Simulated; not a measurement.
HF on the (100) surface of GaN, space group P6_3mc (No. 186), its top face closed with H, its bottom face closed with H (top face towards +c; held atoms: 1, 2, 3, 4, 5, 6, 7, 8, 9, 10, 11, 12), one molecule per 33.3 Å². Starting structure (flat, lowest atom F over a hollow H-H site; the molecule's atoms stand last):

```xyz
34
Lattice="6.3931 0.0000 0.0000 0.0000 5.2086 0.0000 0.0000 0.0000 27.3870" Properties=species:S:1:pos:R:3 pbc="T T T"
Ga    3.1966    0.0042    9.4638
Ga    0.0000    0.0042    9.4638
N     3.1966    3.2511    9.4638
N     0.0000    3.2511    9.4638
Ga    4.7948    2.6085   10.3866
Ga    1.5983    2.6085   10.3866
N     4.7948    0.6468   10.3866
N     1.5983    0.6468   10.3866
Ga    4.7948    0.0042   12.2321
Ga    1.5983    0.0042   12.2321
N     4.7948    3.2511   12.2321
N     1.5983    3.2511   12.2321
Ga    0.0000    2.6055   13.1734
Ga    3.1966    2.6055   13.1734
N     0.0000    0.6442   13.1712
N     3.1966    0.6442   13.1712
Ga    0.0000   -0.0162   14.9939
Ga    3.1966   -0.0162   14.9939
N     0.0000    3.2455   15.0115
N     3.1966    3.2455   15.0115
Ga    1.5983    2.6623   16.0132
Ga    4.7948    2.6623   16.0132
N     1.5983    0.6763   15.8904
N     4.7948    0.6763   15.8904
H     3.1966    0.5067    7.9655
H     0.0000    0.5067    7.9655
H     3.1966    2.9026    8.5011
H     0.0000    2.9026    8.5011
H     1.5983    3.1434   17.5076
H     4.7948    3.1434   17.5076
H     1.5983    0.3094   16.8485
H     4.7948    0.3094   16.8485
F     3.1966    1.7264   18.6376
H     3.7421    0.9732   18.6376
```

Level of theory: DFT PBE+D3(BJ), scalar-relativistic, plane waves, PAW. Settings: cutoff 420 eV, Γ-centred mesh 3×3×1 on the computed 34-atom cell, Gaussian smearing of 0.05 eV; no spin polarisation. A dipole correction removes the field between periodic images along c.

E_ads is per molecule, from the clean relaxed slab and the free relaxed molecule; negative means bound; no zero-point or thermal terms, forces under 0.04 eV/Å, and the free molecule is spin-polarised where open-shell. Heights count from the highest slab atom.

(1) How strongly does it adsorb?

(2) Does the molecule survive, and how close does it come to the surface?

(3) How does the dipole along +c change?

Each end is the local minimum that its start leads to.

Answers

(1) -0.41 eV.

(2) It stays whole. Its lowest atom lies 0.68 Å over the highest slab atom; shortest contacts H–H 1.45 Å.

(3) The dipole changes by -0.147 e·Å a cell.

Wall times, where recorded: PBE+D3(BJ) cell relaxation (4 atoms), 4.7 s on 8 threads; PBE+D3(BJ) single point (3 runs, 2 to 34 atoms), 1.4 to 15 s each on 4 threads; PBE+D3(BJ) relaxation (4 runs, 2 to 34 atoms), 19 s to 6.8 min each on 1 to 8 threads. They ran on Intel Xeon 6975P-C (Granite Rapids), where recorded. Launch command of the longest: `dft run input.yaml --threads 4 --pin off --max-ram 10240MiB --backend cpu --events-out ev --progress --plain --runs-dir out`. The times give a sense of scale, and aren't a controlled comparison. Some hosts were shared, so the times are rough. The program was a development build.
